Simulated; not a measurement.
# Ag$_{2}$HgI$_{4}$: input and output

Input file of the program:

```yaml
crystal:
  lattice:
    - [6.434388, 0.0, 0.0]
    - [0.0, 6.434388, 0.0]
    - [0.0, 0.0, 6.434388]
  atoms:
    - { symbol: Hg, position: [0.0, 0.0, 0.0] }
    - { symbol: Ag, position: [0.0, 0.5, 0.5] }
    - { symbol: Ag, position: [0.5, 0.0, 0.5] }
    - { symbol: I, position: [0.27, 0.27, 0.225] }
    - { symbol: I, position: [0.27, 0.73, 0.775] }
    - { symbol: I, position: [0.73, 0.73, 0.225] }
    - { symbol: I, position: [0.73, 0.27, 0.775] }
  symmetry: { tolerance: 0.0003 }
kpoints:
  mp_grid: { grid: [4, 4, 4], shift: [0, 0, 0] }
  band_path:
    path:
      - [0.0, 0.0, 0.0]
      - [0.0, 0.5, 0.0]
      - [0.5, 0.5, 0.0]
      - [0.0, 0.0, 0.0]
      - [0.0, 0.0, 0.5]
      - [0.0, 0.5, 0.5]
      - [0.5, 0.5, 0.5]
      - [0.0, 0.0, 0.5]
      - [0.0, 0.5, 0.0]
      - [0.0, 0.5, 0.5]
      - [0.5, 0.5, 0.0]
    npoints: 6
magnetization:
  spin_polarized: false
scf:
  occupations: { method: fermi_dirac }
  lower_state_search: "off"
  max_iter: 200
hamiltonian:
  pseudopotentials: { kind: paw }
  xc: pbe
basis:
  ecutwfc: 420
  fft_grid_basis: typed
output:
  forces: true
  stress: true
  eigenvalues: true
  bader: true
  populations: true
  elf: true
  write_potential: true
  volumetric_format: npy
  dos:
    e_range: [-12, 8]
    de: 0.05
    projected: { site_lists: { Ag: [Ag], Hg: [Hg], I: [I] } }
checkpoint:
  read: saved_state
```

The saved state is an earlier solution for the same cell, perhaps on another mesh. 

Excerpt of what it printed:

```
SCF iter   1: F=—  Δρ=5.34e-4  dr2=1.17e-3
SCF iter   2: F=—  Δρ=2.61e-4  dr2=2.69e-4
SCF iter   3: F=—  Δρ=9.45e-5  dr2=3.41e-5
SCF iter   4: F=—  Δρ=3.98e-5  dr2=6.58e-6
SCF iter   5: F=—  Δρ=1.74e-5  dr2=1.12e-6
SCF iter   6: F=-59048.1779 eV  Δρ=4.33e-6  dr2=8.07e-8
Free energy (F): -59048.1779 eV
Harris-Foulkes:  -59048.1779 eV  (|F-HF|=2.36e-7)
Internal energy: -59048.1772 eV  (E = F + TS)
E sigma→0 (E₀):  -59048.1776 eV
Entropy (-TS):   -0.0007 eV (-0.104 meV/atom)
Fermi energy:    6.3153 eV
--- Forces (eV/Å), atoms counted from 1 ---
  atom   1  Hg     0.0000     0.0000     0.0000
  atom   2  Ag     0.0000     0.0000     0.0000
  atom   3  Ag     0.0000     0.0000     0.0000
  atom   4  I     -0.0318    -0.0318     0.2733
  atom   5  I     -0.0318     0.0318    -0.2733
  atom   6  I      0.0318     0.0318     0.2733
  atom   7  I      0.0318    -0.0318    -0.2733
--- Stress (GPa, compression-positive) ---
        0.3055       0.0000       0.0000
        0.0000       0.3055       0.0000
        0.0000       0.0000       0.1180
  P = ⅓ Tr σ = 0.2430 GPa (2.430 kbar)
--- Löwdin populations: 7 sites ---
  site symbol       q [e]
     0     Hg     19.0162
     1     Ag     18.5396
     2     Ag     18.5396
     3      I     17.3563
     4      I     17.3563
     5      I     17.3563
     6      I     17.3563
  spilling = 0.0038 (of n_electrons = 126.0000)
--- Bader charges: 7 sites ---
  site symbol  charge [e]  shift [e]
     0     Hg      0.3869     0.0001
     1     Ag      0.2864     0.0003
     2     Ag      0.2864     0.0003
     3      I     -0.2399     0.0001
     4      I     -0.2399     0.0001
     5      I     -0.2399     0.0001
     6      I     -0.2399     0.0001
```

Absolute energies hang on the potentials; compare differences alone.

Origin: a database entry at a rescaled volume.

Run time: the run behind this (7 atoms in its input) took 2.9 min (wall time) on one thread (processor not recorded). The program was a development build.
